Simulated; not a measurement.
A 5-atom cell of CsPbF3 started from a crystallographic database was relaxed with 4 functionals, cell and atoms free, the symmetry of the start kept (meshes: PBE 6×6×6, r2SCAN 6×6×6, PBEsol 6×6×6, LDA 6×6×6). Calculated for a static, non-magnetic cell.

The PBE result:
```xyz
5
Lattice="4.9054 0.0000 0.0000 0.0000 4.9054 0.0000 0.0000 0.0000 4.9054" Properties=species:S:1:pos:R:3 pbc="T T T"
Cs    2.4527    2.4527    2.4527
Pb    0.0000    0.0000    0.0000
F     2.4527    0.0000    0.0000
F     0.0000    2.4527    0.0000
F     0.0000    0.0000    2.4527
```

Space group Pm-3m (No. 221), cubic; a = 4.905 Å in the conventional setting, 23.61 Å³ an atom. Cs is surrounded by 12 F at 3.47 Å; Pb is surrounded by 6 F at 2.45 Å; F is surrounded by 2 Pb at 2.45 Å and 4 Cs at 3.47 Å.

Question: Order the functionals by the relaxed volume, smallest first.
A. r2SCAN
B. PBEsol
C. PBE
D. LDA

Answer: D (21.16 Å³/atom), B (22.32 Å³/atom), A (22.60 Å³/atom), C (23.61 Å³/atom).

Question: What lattice does r2SCAN give?

Answer: a = 4.834 Å; the volume differs by -4.3 % from PBE's. Around Cs lie 12 F at 3.42 Å; around Pb lie 6 F at 2.42 Å; around F lie 2 Pb at 2.42 Å and 4 Cs at 3.42 Å.

Question: What lattice does PBEsol give?

Answer: a = 4.815 Å; the volume differs by -5.4 % from PBE's. Cs has 12 F at 3.40 Å; Pb has 6 F at 2.41 Å; F has 2 Pb at 2.41 Å and 4 Cs at 3.40 Å.

Question: Held at the r2SCAN cell, what mean stress do LDA and PBE find, and does its sign point to their own minimum?

Answer: Yes. LDA -3.00 GPa, and its relaxed volume is -6.4 % from r2SCAN's; PBE +1.91 GPa, and its relaxed volume is +4.5 % from r2SCAN's. Compression counts positive, so a positive stress asks for a larger cell.

Wall-clock times with 5 atoms in the input: LDA single point, 2.2 s; PBE band structure, 3.4 s; LDA relaxation, 10 s; PBEsol relaxation, 11 s; PBE relaxation, 12 s; r2SCAN relaxation, 13 s. They ran on 2 threads of AMD EPYC 7R13 (Zen 3). Launch command: `dft run input.yaml --threads 2 --pin off --max-ram 29491MiB --backend cpu --events-out ev --progress --plain --runs-dir out`. The times give a sense of scale, and aren't a controlled comparison. The hosts were shared, so the times are rough. The program was a development build.
